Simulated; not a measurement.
Runs of the program on TePt. The structure is trigonal, space group R-3m (No. 166). Conventional cell: a = 3.963 Å, b = 3.963 Å, c = 19.983 Å, α = 90.00°, β = 90.00°, γ = 120.00°. Around Pt (site symmetry 3m) lie 3 Te at 2.59 Å and 3 Pt at 2.72 Å. Te (site symmetry 3m) is surrounded by 3 Pt at 2.59 Å.

| level | U | hubbard projectors | double counting | gap on the mesh (eV) | pressure (GPa) | relaxed volume (Å³/atom) | largest force (eV/Å) |
| --- | --- | --- | --- | --- | --- | --- | --- |
| PBE+U | Pt d U = 5 eV | ortho-atomic (the default) | fll (the default) | none | 0.0 | (b) | - |
| PBE+U | Pt d U = 2 eV | ortho-atomic (the default) | fll (the default) | none | 0.0 | 23.73 | - |
| PBE+U | Pt d U = 4 eV | ortho-atomic (the default) | fll (the default) | none | 0.0 | 23.62 | - |
| PBE+U | Pt d U = 8 eV | ortho-atomic (the default) | fll (the default) | none | 0.0 | (a) | 0.01 |
| PBE+U | Pt d U = 6 eV | ortho-atomic (the default) | fll (the default) | none | 0.0 | 23.52 | - |
| PBE | - | - | - | none | 0.0 | 23.90 | 0.01 |
| PBE+U | Pt d U = 3 eV | ortho-atomic (the default) | fll (the default) | none | 0.0 | 23.66 | 0.01 |
| PBE+U | Pt d U = 1 eV | ortho-atomic (the default) | fll (the default) | none | 0.0 | 23.83 | 0.01 |

Alike in all rows: task relaxation of cell and atoms; potentials or basis built-in PAW; no spin polarisation; cell relaxed; k mesh 8 × 8 × 8; cutoff (eV) 420; smearing fermi-dirac 0.05 eV.

**Question.** Estimate the missing entries.

**Answer.** (a) 23.46; (b) 23.54.

Caveats: the plane-wave basis is chosen anew once the cell has moved, so the energies of steps on either side of that aren't comparable; U without spin polarisation on a metal has little footing (some runs); the U is typed as a test and isn't derived for this compound (some runs).

A k mesh can miss the band edges, and the runs leave out spin-orbit coupling on Pt, Te.

A gap of «none» marks a metal or a gap under the smearing width.

Wall times with 4 atoms in the input: PBE+U cell relaxation (7 runs), 70 to 93 s each; PBE cell relaxation, 87 s. They ran on 2 threads of Arm Neoverse N1. Launch command: `dft run input.yaml --threads 2 --pin off --max-ram 5632MiB --backend cpu --events-out ev --progress --plain --runs-dir out`. Each time covers all that its run computed. The hosts were shared, and the program was a development build.
